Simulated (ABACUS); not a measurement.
# InP in ABACUS: the effect of functional

Crystal: InP.

```
In P
1.0
     4.16811    0.00000    0.00000
    -2.08406    3.60969    0.00000
     0.00000    0.00000    6.83999
In P
2 2
Direct
  0.33333 0.66667 0.00020
  0.66667 0.33333 0.50020
  0.33333 0.66667 0.37480
  0.66667 0.33333 0.87480
```

Measurements of this composition are mostly on another form, of space group No. 216.

Alike in all runs:

* Program: ABACUS 3.10.1
* Task: single point
* Potentials or basis: SG15 ONCV 1.2 PBE
* Cutoff: 1361 eV
* Density cutoff: 5442 eV
* Basis: DZP LCAO (the cutoffs set its grid)
* k mesh: 7 × 7 × 4
* Occupations: fermi-dirac, width 0.05 eV
* Spin: no spin polarisation

| functional | gap on the mesh (eV) | pressure (GPa) |
| --- | --- | --- |
| LDA | 0.58 | -1.1 |
| PBEsol | 0.67 | 0.5 |
| revPBE | 0.80 | 4.0 |
| WC | 0.65 | 0.5 |
| r2SCAN | ? | ? |

Task: What does the run with functional r2SCAN give?

Result: gap on the mesh 0.74 eV; pressure -0.2 GPa.

Caveats: the atomic orbitals were generated for these runs and aren't a published set; the potentials were made for another functional, which shifts forces and pressure; spin-orbit coupling is left out, which moves the levels of the heavy elements; the basis of atomic orbitals isn't converged, which shifts pressures, moduli and gaps.

Runs at the PBE level aren't shown here.

Wall time of the runs with 4 atoms in the input: WC single point, 14 s; LDA single point, 14 s; revPBE single point, 15 s; PBEsol single point, 17 s; r2SCAN single point, 48 s. They ran on 4 MPI ranks of Intel Xeon Platinum 8375C (Ice Lake). This isn't a like-for-like benchmark. The hosts were shared with other jobs.
